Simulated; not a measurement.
## One structure type, 3 elements: TiO2, HfO2, ZrO2

Computed with an electronic-structure code: DFT, PBE, plane waves and PAW, scalar-relativistic, 420 eV cutoff. The cells come from the COD and the Materials Project (computed, not necessarily observed phases), with the atoms as given or relaxed (PBE, cell held). Calculated pressures reach 5 GPa in size in them. Spin–orbit coupling is left out, which moves gradients at and beside heavy atoms (Hf) by some per cent and at some sites by far more. All compounds take space group P2_1/c with the same Wyckoff sites and nearly the same cell shape, and differ in the element M (Ti, Hf, Zr). Sites are named by their Wyckoff letter. V_zz in 10²¹ V/m².

```json
{"M": "Ti", "compound": "TiO2", "source": "MP", "cell edges (Å)": "4.813, 4.872, 5.041; β = 99.9°", "first shell of M on e": "7 O at 1.88–2.20 Å", "M on e: V_zz (η)": "2.47 (0.36)"}
{"M": "Hf", "compound": "HfO2", "source": "COD, relaxed", "cell edges (Å)": "5.118, 5.186, 5.284; β = 99.4°", "first shell of M on e": "7 O at 2.04–2.24 Å", "M on e: V_zz (η)": "12.69 (0.16)"}
{"M": "Zr", "compound": "ZrO2", "source": "MP, relaxed", "cell edges (Å)": "5.154, 5.228, 5.330; β = 99.4°", "first shell of M on e": "7 O at 2.05–2.26 Å", "M on e: V_zz (η)": "?"}
```

Question: Estimate the values withheld for ZrO2.

Answer: Zr on e: 5.46 (0.09).

Cost: 3 timed runs behind this (inputs of 12 atoms) took 22 to 81 s of wall time each, on 1 to 4 threads of Arm Neoverse V1 or Intel Xeon Platinum 8375C (Ice Lake). Launch command of the longest: `dft run input.yaml --threads 4 --pin off --max-ram 8192MiB --backend cpu --events-out ev --progress --plain --runs-dir out`. The hosts were shared, and the program was a development build.
